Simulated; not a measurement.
# CaPb3 (Pm-3m): a series of runs

Runs on CaPb3. Level: PBEsol. Tasks: single point.

Program: an electronic-structure code. These are calculated values, not measurements. Logs are shortened: lines on timing, memory, paths and dates and some standing lists are left out, and cuts for length are marked.

**1. The crystal as given**

The structure is cubic, space group Pm-3m (No. 221). Conventional cell: a = 4.891 Å, b = 4.891 Å, c = 4.891 Å, α = 90.00°, β = 90.00°, γ = 90.00°. Pb (site symmetry 4/mmm) has 8 Pb at 3.46 Å and 4 Ca at 3.46 Å as nearest neighbours. Around Ca (site symmetry m-3m) lie 12 Pb at 3.46 Å.

**2. Single point, PBEsol, 27.50 Å³/atom (volume scaled by 0.94)**

Input file input.yaml:

```yaml
crystal:
  lattice:
    - [4.7911556577, 0.0, 0.0]
    - [0.0, 4.7911556577, 0.0]
    - [0.0, 0.0, 4.7911556577]
  atoms:
    - { symbol: Pb, position: [0.5, 0.5, 0.0] }
    - { symbol: Pb, position: [0.5, 0.0, 0.5] }
    - { symbol: Pb, position: [0.0, 0.5, 0.5] }
    - { symbol: Ca, position: [0.0, 0.0, 0.0] }
kpoints:
  mp_grid: { grid: [6, 6, 6] }
scf:
  occupations: { method: fermi_dirac, width: 0.05 }
hamiltonian:
  xc: pbesol
  pseudopotentials: { kind: all_electron, lapw: { basis_error: 0.001 } }
output:
  forces: true
  stress: true
  eigenvalues: true
```

Potentials or basis: all-electron LAPW, scalar-relativistic.

The run is started by

```console
dft run input.yaml --threads 2 --pin off --max-ram 8192MiB --backend cpu --events-out ev --progress --plain --runs-dir out
```

Log:

```text
Warning: RAYON_NUM_THREADS=2 ignored (pool sized by the plan → 2); use --threads N
LAPW: plane waves up to 6.637 Å⁻¹, error target 1.0e-3 eV per atom; small_component_spin mean_spin; Ca in spheres of 1.694 Å, 10 of its electrons in bands, Dirac shells []; Pb in spheres of 1.694 Å, 36 of its electrons in bands, Dirac shells [] (how accurate: hamiltonian.pseudopotentials.lapw.basis_error, Limitations)
Engine: dft, aarch64-unknown-linux-gnu
Pseudopotentials: kind: all_electron
Pseudopotential: Pb, LAPW, valence charge 36, lapw/all_electron/scalar/gaussian/Pb, Koelling and Harmon's equation, gaussian nucleus
Pseudopotential: Ca, LAPW, valence charge 10, lapw/all_electron/scalar/gaussian/Ca, Koelling and Harmon's equation, gaussian nucleus
Functional definition: PBEsol
  exchange = pbesol_x
  correlation = pbesol_c
Crystal: 4 atoms, lattice volume = 109.982 Å³
Basis set: ecut = 167.83240849940216 eV, 515 PW (Γ), exchange–correlation at level 2
Bands: 71, of which v1, the nominal top of the filled ones, is band 59 counted from 1 (58 counted from 0)
Symmetry: 48 space group operations
Space group: Pm-3m (ITA 221), of the structure as read, at distance tolerance 4.8e-5 Å
k-points: 20 of 216
Non-local potential: Pb, projectors of the file, none
Non-local potential: Ca, projectors of the file, none
Initial density: superposition of atomic densities (chi_scale 0.1, normalization cell, long waves kept (reshape's long-wave potential 0.00 eV rms))
Initial wavefunctions: plane waves of lowest kinetic energy (no species holds an atomic orbital)
Functional: x = pbesol(κ = 0.804, μ = 0.12345679012345678), c = pbesol(β = 0.046)
iter 1 solved again at ethr=1.40e-4 eV; its pass at ethr=1.00e-1 eV (dr2=1.65e-1 eV) is discarded
SCF iter   1: F=—  HF=-1722238.408662 eV  |F-HF|=—  |Δ(HF+E_count)|=         —  Δρ=6.64e-3  dr2=1.65e-1  ethr=1.40e-4  ⟨swp⟩=2.9  Hψ=8935  notcnv=0
preconditioner: auto → Kerker (q_TF=auto, 2.760 Å⁻¹)  [metal: Δε(μ)=0.094 eV  Ē_g=17.671 eV  σ=0.050 eV  W_gap=0.44  n_scr=32 (ndim 8)  ℏωp=25.0 eV  f_vac=0.000  D(μ)=1.33/eV (n_scr^D=6)]
SCF iter   2: F=—  HF=-1722238.253654 eV  |F-HF|=—  |Δ(HF+E_count)|=   1.55e-1  Δρ=3.88e-3  dr2=3.91e-2  ethr=1.40e-4  ⟨swp⟩=2.1  Hψ=4516  notcnv=0
SCF iter   3: F=—  HF=-1722238.243941 eV  |F-HF|=—  |Δ(HF+E_count)|=   9.71e-3  Δρ=2.87e-3  dr2=2.20e-2  ethr=3.31e-5  ⟨swp⟩=2.0  Hψ=4286  notcnv=0
SCF iter   4: F=—  HF=-1722238.240199 eV  |F-HF|=—  |Δ(HF+E_count)|=   3.74e-3  Δρ=1.45e-3  dr2=5.85e-3  ethr=1.87e-5  ⟨swp⟩=2.0  Hψ=4269  notcnv=0
SCF iter   5: F=—  HF=-1722238.238618 eV  |F-HF|=—  |Δ(HF+E_count)|=   1.58e-3  Δρ=6.02e-4  dr2=1.06e-3  ethr=4.96e-6  ⟨swp⟩=2.0  Hψ=4286  notcnv=0
iter 6 solved again at ethr=6.59e-8 eV; its pass at ethr=8.97e-7 eV (dr2=7.77e-5 eV) is discarded
SCF iter   6: F=—  HF=-1722238.238304 eV  |F-HF|=—  |Δ(HF+E_count)|=   3.13e-4  Δρ=2.04e-4  dr2=7.78e-5  ethr=6.59e-8  ⟨swp⟩=2.0  Hψ=7193  notcnv=0
SCF iter   7: F=—  HF=-1722238.238279 eV  |F-HF|=—  |Δ(HF+E_count)|=   2.54e-5  Δρ=9.89e-5  dr2=1.21e-5  ethr=6.59e-8  ⟨swp⟩=2.0  Hψ=4286  notcnv=0
SCF iter   8: F=—  HF=-1722238.238281 eV  |F-HF|=—  |Δ(HF+E_count)|=   2.00e-6  Δρ=4.34e-5  dr2=3.11e-6  ethr=1.03e-8  ⟨swp⟩=2.2  Hψ=4290  notcnv=0
SCF iter   9: F=—  HF=-1722238.238281 eV  |F-HF|=—  |Δ(HF+E_count)|=   1.86e-7  Δρ=1.33e-5  dr2=6.95e-7  ethr=2.64e-9  ⟨swp⟩=2.2  Hψ=4291  notcnv=0
SCF iter  10: F=—  HF=-1722238.238281 eV  |F-HF|=—  |Δ(HF+E_count)|=   1.83e-7  Δρ=6.83e-6  dr2=2.02e-7  ethr=5.89e-10  ⟨swp⟩=2.0  Hψ=4286  notcnv=0
SCF iter  11: F=-1722238.238281 eV  HF=-1722238.238281 eV  |F-HF|=1.05e-8  |Δ(HF+E_count)|=   4.94e-8  Δρ=1.74e-6  dr2=1.41e-8  ethr=1.71e-10  ⟨swp⟩=2.0  Hψ=4286  notcnv=0
SCF 1 converged in 11 iterations: F = -1722238.238281 eV  dr2 = 1.41e-8
SCF converged after 11 iterations
Free energy (F): -1722238.238281 eV
Harris-Foulkes:  -1722238.238281 eV  (|F-HF|=1.05e-8)
Internal energy: -1722238.226322 eV  (E = F + TS)
E sigma→0 (E₀):  -1722238.232301 eV
Entropy (-TS):   -0.011959 eV (-2.990 meV/atom)
Fermi energy:    15.171769 eV
--- Per-component energies (eV) ---
  E_band       = -6689.194014
  E_kinetic    = 1982832.994457
  E_xc         = -32246.996963
  E_electrostatic = -3672824.223817  (all electrons and nuclei)
  E_smearing   = -0.011959  (= −TS)
  E_closure    = 0.000000  (closes the sum)
  E_atoms      = -1722222.780619  (free atoms, spherical and without spin; not in F)
  Σ components = -1722238.238281   (vs F -1722238.238281, Δ=0.00e0)
  Basis errors (estimates in eV, not in F): energy 1.7e-4 per atom: plane waves 1.4e-4 (9.9e-5 summed), levels above the bands 3.9e-66, relativity 1.4e-8, radial functions 3.6e-5, core shells 1.0e-8; eigenvalues (radial functions only) 1.4e-6; not estimated: angular momenta, meshes, grids; target (lapw.basis_error) 1.0e-3; muffin-tin radii Ca 1.694 Å, Pb 1.694 Å
--- Forces (eV/Å), atoms counted from 1 ---
  atom   1  Pb     0.00000000     0.00000000     0.00000000
  atom   2  Pb     0.00000000     0.00000000    -0.00000000
  atom   3  Pb     0.00000000     0.00000000     0.00000000
  atom   4  Ca    -0.00000000     0.00000000     0.00000000
  max |Σ_I F_I| component: 1.68e-30 eV/Å
--- Stress (GPa, compression-positive) ---
        2.133226       0.000000       0.000000
        0.000000       2.133226       0.000000
        0.000000       0.000000       2.133226
  P = ⅓ Tr σ = 2.1332 GPa (21.332 kbar)
--- Band table (eV; the first three rows and the last of 20) ---
  k-point 0: bands = ["-124.2770", "-124.2769", "-124.2769", "-113.3350", "-113.3350", "-113.3350", "-113.3320", "-113.3320", "-113.3320", "-113.3320", "-113.3320", "-113.3320", "-113.3248", "-113.3248", "-113.3248", "-113.3225", "-113.3225", "-113.3225", "-113.3135", "-113.3135", "-113.3135", "-113.3135", "-113.3135", "-113.3135", "-66.0753", "-66.0753", "-66.0753", "-66.0494", "-66.0494", "-66.0494", "-66.0492", "-66.0492", "-66.0492", "-25.8720", "-6.9985", "-6.9985", "-6.9985", "-1.8591", "-1.8591", "-1.8591", "-1.8406", "-1.6787", "-1.6787", "-1.5506", "-1.5506", "-1.5506", "-1.4702", "-1.4702", "-1.3407", "-1.3055", "-1.3055", "-1.3055", "3.6981", "8.6792", "8.6792", "12.4887", "12.4887", "12.4887", "17.2300", "17.5452", "17.5452", "17.5452", "17.8771", "17.8771", "18.0295", "18.0295", "18.0295", "19.8824", "19.8824", "19.8824", "23.8788"]
  k-point 1: bands = ["-124.2770", "-124.2769", "-124.2769", "-113.3350", "-113.3350", "-113.3350", "-113.3320", "-113.3320", "-113.3320", "-113.3320", "-113.3320", "-113.3320", "-113.3248", "-113.3248", "-113.3248", "-113.3225", "-113.3225", "-113.3225", "-113.3135", "-113.3135", "-113.3135", "-113.3135", "-113.3135", "-113.3135", "-66.0753", "-66.0753", "-66.0753", "-66.0494", "-66.0494", "-66.0494", "-66.0492", "-66.0492", "-66.0492", "-25.8719", "-7.0036", "-6.9993", "-6.9993", "-1.8534", "-1.8263", "-1.8263", "-1.8168", "-1.6734", "-1.6572", "-1.5564", "-1.5490", "-1.5490", "-1.4887", "-1.4697", "-1.3584", "-1.3445", "-1.3445", "-1.3054", "3.8796", "7.9968", "8.7377", "12.6457", "12.6457", "13.0902", "16.0252", "16.6558", "16.6558", "17.7379", "17.9911", "18.0401", "19.0161", "19.0161", "19.0269", "19.5254", "19.5432", "19.5432", "23.7482"]
  k-point 2: bands = ["-124.2770", "-124.2769", "-124.2769", "-113.3350", "-113.3350", "-113.3350", "-113.3320", "-113.3320", "-113.3320", "-113.3320", "-113.3320", "-113.3320", "-113.3248", "-113.3248", "-113.3248", "-113.3225", "-113.3225", "-113.3225", "-113.3135", "-113.3135", "-113.3135", "-113.3135", "-113.3135", "-113.3135", "-66.0753", "-66.0753", "-66.0752", "-66.0495", "-66.0494", "-66.0494", "-66.0493", "-66.0493", "-66.0492", "-25.8717", "-7.0136", "-7.0008", "-7.0008", "-1.8412", "-1.7576", "-1.7359", "-1.7359", "-1.6617", "-1.6032", "-1.5688", "-1.5486", "-1.5486", "-1.5387", "-1.4695", "-1.4447", "-1.4447", "-1.4044", "-1.3054", "4.3959", "6.7707", "8.8662", "13.0325", "13.0325", "14.1465", "14.8479", "15.7852", "15.7852", "17.1736", "18.0619", "18.4265", "18.7210", "18.7210", "19.5709", "20.5485", "20.5485", "20.8162", "22.9747"]
  k-point 19: bands = ["-124.2769", "-124.2769", "-124.2769", "-113.3350", "-113.3350", "-113.3350", "-113.3320", "-113.3320", "-113.3320", "-113.3320", "-113.3320", "-113.3320", "-113.3248", "-113.3248", "-113.3248", "-113.3225", "-113.3225", "-113.3225", "-113.3135", "-113.3135", "-113.3135", "-113.3135", "-113.3135", "-113.3135", "-66.0782", "-66.0737", "-66.0737", "-66.0509", "-66.0509", "-66.0509", "-66.0479", "-66.0479", "-66.0479", "-25.8710", "-7.0084", "-7.0084", "-7.0084", "-1.7482", "-1.7482", "-1.7482", "-1.7293", "-1.6943", "-1.6943", "-1.6943", "-1.5170", "-1.5170", "-1.5170", "-1.5044", "-1.5044", "-1.3402", "-1.3402", "-1.3402", "6.9928", "6.9928", "6.9928", "10.6153", "11.8582", "11.8582", "11.8582", "16.7301", "18.7894", "18.7894", "19.0812", "19.0812", "19.0812", "21.4844", "21.4844", "21.5917", "21.5917", "21.5917", "24.7470"]
```

Run time: 14 s. Hardware: 2 threads of Arm Neoverse V2, shared host; peak memory 0.46 GiB.

What came out:

| Property | Result |
| --- | --- |
| Free energy | -1722238.2383 eV |
| Pressure | 2.1 GPa |
| Band gap on the k mesh | none (metal or under the smearing width) |

**3. Single point, PBEsol, 28.08 Å³/atom (volume scaled by 0.96)**

Changes to input.yaml since step 2:

```diff
@@ -2,5 +2,5 @@
   lattice:
-    - [4.7911556577, 0.0, 0.0]
-    - [0.0, 4.7911556577, 0.0]
-    - [0.0, 0.0, 4.7911556577]
+    - [4.8248973022, 0.0, 0.0]
+    - [0.0, 4.8248973022, 0.0]
+    - [0.0, 0.0, 4.8248973022]
   atoms:
```

Potentials or basis: all-electron LAPW, scalar-relativistic.

The run is started by

```console
dft run input.yaml --threads 2 --pin off --max-ram 8192MiB --backend cpu --events-out ev --progress --plain --runs-dir out
```

Run time: 13 s. Hardware: 2 threads of Arm Neoverse V2, shared host; peak memory 0.47 GiB.

It converged, with:

- Free energy: -1722238.2613 eV
- Pressure: 1.0 GPa
- Band gap on the k mesh: none (metal or under the smearing width)

**4. Single point, PBEsol, 28.67 Å³/atom (volume scaled by 0.98)**

Changes to input.yaml since step 3:

```diff
@@ -2,5 +2,5 @@
   lattice:
-    - [4.8248973022, 0.0, 0.0]
-    - [0.0, 4.8248973022, 0.0]
-    - [0.0, 0.0, 4.8248973022]
+    - [4.8581735076, 0.0, 0.0]
+    - [0.0, 4.8581735076, 0.0]
+    - [0.0, 0.0, 4.8581735076]
   atoms:
```

The run is started by

```console
dft run input.yaml --threads 2 --pin off --max-ram 8192MiB --backend cpu --events-out ev --progress --plain --runs-dir out
```

It took 13 s on 2 threads of Arm Neoverse V2, shared host; peak memory 0.46 GiB.

It converged, with:

```
Free energy            : -1722238.2692 eV
Pressure               : 0.1 GPa
Band gap on the k mesh : none (metal or under the smearing width)
```

**5. Single point, PBEsol, 29.25 Å³/atom**

Changes to input.yaml since step 4:

```diff
@@ -2,5 +2,5 @@
   lattice:
-    - [4.8581735076, 0.0, 0.0]
-    - [0.0, 4.8581735076, 0.0]
-    - [0.0, 0.0, 4.8581735076]
+    - [4.891, 0.0, 0.0]
+    - [0.0, 4.891, 0.0]
+    - [0.0, 0.0, 4.891]
   atoms:
```

The run is started by

```console
dft run input.yaml --threads 2 --pin off --max-ram 8192MiB --backend cpu --events-out ev --progress --plain --runs-dir out
```

It took 13 s on 2 threads of Arm Neoverse V2, shared host; peak memory 0.46 GiB.

Results (log left out):

- Free energy: -1722238.2639 eV
- Pressure: -0.8 GPa
- Band gap on the k mesh: none (metal or under the smearing width)

**6. Single point, PBEsol, 29.84 Å³/atom (volume scaled by 1.02)**

Changes to input.yaml since step 5:

```diff
@@ -2,5 +2,5 @@
   lattice:
-    - [4.891, 0.0, 0.0]
-    - [0.0, 4.891, 0.0]
-    - [0.0, 0.0, 4.891]
+    - [4.9233916725, 0.0, 0.0]
+    - [0.0, 4.9233916725, 0.0]
+    - [0.0, 0.0, 4.9233916725]
   atoms:
```

Potentials or basis: all-electron LAPW, scalar-relativistic.

The run is started by

```console
dft run input.yaml --threads 2 --pin off --max-ram 8192MiB --backend cpu --events-out ev --progress --plain --runs-dir out
```

Run time: 13 s. Hardware: 2 threads of Arm Neoverse V2, shared host; peak memory 0.46 GiB.

The run converged. Its results:

```yaml
Free_energy: -1722238.2466 eV
Pressure: -1.6 GPa
Band_gap_on_the_k_mesh: none (metal or under the smearing width)
```

**7. Single point, PBEsol, 30.42 Å³/atom (volume scaled by 1.04)**

Changes to input.yaml since step 6:

```diff
@@ -2,5 +2,5 @@
   lattice:
-    - [4.9233916725, 0.0, 0.0]
-    - [0.0, 4.9233916725, 0.0]
-    - [0.0, 0.0, 4.9233916725]
+    - [4.9553626441, 0.0, 0.0]
+    - [0.0, 4.9553626441, 0.0]
+    - [0.0, 0.0, 4.9553626441]
   atoms:
```

The run is started by

```console
dft run input.yaml --threads 2 --pin off --max-ram 8192MiB --backend cpu --events-out ev --progress --plain --runs-dir out
```

Run time: 13 s. Hardware: 2 threads of Arm Neoverse V2, shared host; peak memory 0.46 GiB.

The run converged. Its results:

* Free energy: -1722238.2189 eV
* Pressure: -2.2 GPa
* Band gap on the k mesh: none (metal or under the smearing width)

**8. Single point, PBEsol, 31.01 Å³/atom (volume scaled by 1.06)**

Changes to input.yaml since step 7:

```diff
@@ -2,5 +2,5 @@
   lattice:
-    - [4.9553626441, 0.0, 0.0]
-    - [0.0, 4.9553626441, 0.0]
-    - [0.0, 0.0, 4.9553626441]
+    - [4.9869263145, 0.0, 0.0]
+    - [0.0, 4.9869263145, 0.0]
+    - [0.0, 0.0, 4.9869263145]
   atoms:
```

The run is started by

```console
dft run input.yaml --threads 2 --pin off --max-ram 8192MiB --backend cpu --events-out ev --progress --plain --runs-dir out
```

Wall time 13 s (2 threads of Arm Neoverse V2, shared host); peak memory 0.46 GiB.

Results (log left out):

* Free energy: -1722238.1818 eV
* Pressure: -2.8 GPa
* Band gap on the k mesh: none (metal or under the smearing width)

**9. The reference run**

An earlier run on the cell as given: functional PBEsol; potentials or basis all-electron LAPW, scalar-relativistic; cutoff 159 eV (chosen from the basis error); basis error allowed 0.001 eV/atom; k mesh 6 × 6 × 6; occupations fermi-dirac, width 0.05 eV; no spin polarisation.

- Pressure: -0.8 GPa
- Band gap on the k mesh: none (metal or under the smearing width)
- Loewdin charges: Pb -0.43; Ca +1.65 e
